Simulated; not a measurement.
Runs of the program on In. The structure is cubic, space group Im-3m (No. 229). The conventional cell has a = 3.765 Å, b = 3.765 Å, c = 3.765 Å, α = 90.00°, β = 90.00°, γ = 90.00°. Around In (site symmetry m-3m) lie 8 In at 3.26 Å. This isn't the form of In at room conditions, which is tetragonal.

```tsv
task	level	cutoff (eV)	smearing	basis error allowed	pressure (GPa)	V0 of scaled cells (Å³/atom)	B0 (GPa)
density of states	PBEsol+D3(BJ)	178	methfessel-paxton 0.1 eV	0.001 eV/atom	-3.5	-	-
band structure	LDA	178	fermi-dirac 0.05 eV	0.001 eV/atom	-2.8	-	-
equation of state	r2SCAN	-	fermi-dirac 0.05 eV	0.001 eV/atom	-	(b)	38
band structure	r2SCAN	178	fermi-dirac 0.05 eV	0.001 eV/atom	-0.2	-	-
equation of state	PBEsol	-	fermi-dirac 0.05 eV	0.0005 eV/atom	-	(a)	42
```

Alike in all rows: potentials or basis all-electron LAPW, scalar-relativistic; no spin polarisation; cell as given; k mesh 10 × 10 × 10.

Question: Estimate the missing entries.

Answer: (a) 25.78; (b) 26.56.

Caveats: pairwise dispersion overbinds metals, which lowers pressure and volume (some runs).

Not every run made on this cell is shown here.

Run times: 5 timed runs behind this took 3.4 to 26 s of wall time each (median 6.6 s), on one thread of various AMD EPYC, Arm Neoverse and Intel Xeon processors. Among them: LDA band structure, 4.7 s; r2SCAN equation of state, 26 s. This isn't a like-for-like benchmark. The hosts were shared, so the times are rough. The program was a development build.
